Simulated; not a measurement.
**Relaxation of InAs**

Level of theory: DFT PBEsol, scalar-relativistic, plane waves, PAW. Run with 420 eV cutoff, 12×12×8 k-mesh, Gaussian smearing of 0.10 eV, no spin polarisation.

What was changed: biaxial strain in the a-b plane, c and atoms relaxed: -3.0 %.

Command:

```bash
dft run input.yaml --threads 1 --pin off --max-ram 2560MiB --backend cpu --events-out ev --progress --plain --runs-dir out
```

Input:

```yaml
crystal:
  lattice:
    - [4.1657236681, 0.0, 0.0]
    - [-2.082861834, 3.6076225217, 0.0]
    - [0.0, 0.0, 7.1847523045]
  atoms:
    - { symbol: In, position: [0.6666666667, 0.3333333333, 0.5025994753] }
    - { symbol: In, position: [0.3333333333, 0.6666666667, 0.0025994753] }
    - { symbol: As, position: [0.6666666667, 0.3333333333, 0.8729005247] }
    - { symbol: As, position: [0.3333333333, 0.6666666667, 0.3729005247] }
basis:
  ecutwfc: 420
kpoints:
  mp_grid: { grid: [12, 12, 8] }
hamiltonian:
  xc: pbesol
scf:
  occupations: { method: gaussian, width: 0.1 }
output:
  forces: true
  stress: true
  eigenvalues: true
relax:
  adjacent_minimum: "off"
  f_tol: 0.008
  max_steps: 40
  cell: { stress_tol: 0.015, fix: [a, b, gamma] }
```

F is the free energy. Steps run on the plane waves of an earlier cell, but the last one, and at times one on the way, on a freshly chosen basis, so a repeated geometry can differ a little in energy. The held parts of the cell keep their stress, so P needn't end at zero.

Steps:

| step | F − F(1) (eV) | largest force component (eV/Å) | V (Å³/atom) | P (GPa) |
| --- | --- | --- | --- | --- |
| 1 | 0.0000 | 0.240 | 26.994 | 2.70 |
| 2 | -0.0064 | 0.107 | 26.965 | 2.57 |
| 3 | -0.0078 | 0.001 | 26.980 | 2.58 |
| 4 | -0.0078 | 0.000 | 26.985 | 2.57 |
| 5 | -0.0078 | 0.000 | 26.985 | 2.57 |

Relaxed structure:

```
CELL_PARAMETERS angstrom
4.16572 0.00000 0.00000
-2.08286 3.60762 0.00000
0.00000 0.00000 7.18241
ATOMIC_POSITIONS crystal
In 0.66667 0.33333 0.50480
In 0.33333 0.66667 0.00480
As 0.66667 0.33333 0.87070
As 0.33333 0.66667 0.37070
```

Symmetry: P6_3mc, No. 186, hexagonal system. The conventional cell has a = 4.166 Å, b = 4.166 Å, c = 7.182 Å, α = 90.00°, β = 90.00°, γ = 120.00°. In (site symmetry 3m) has 4 As at 2.59 to 2.63 Å as nearest neighbours. Around As (site symmetry 3m) lie 4 In at 2.59 to 2.63 Å.

The run converged. Time: 2.7 min on 1 thread of Arm Neoverse V1 (shared host), peak memory 0.54 GiB.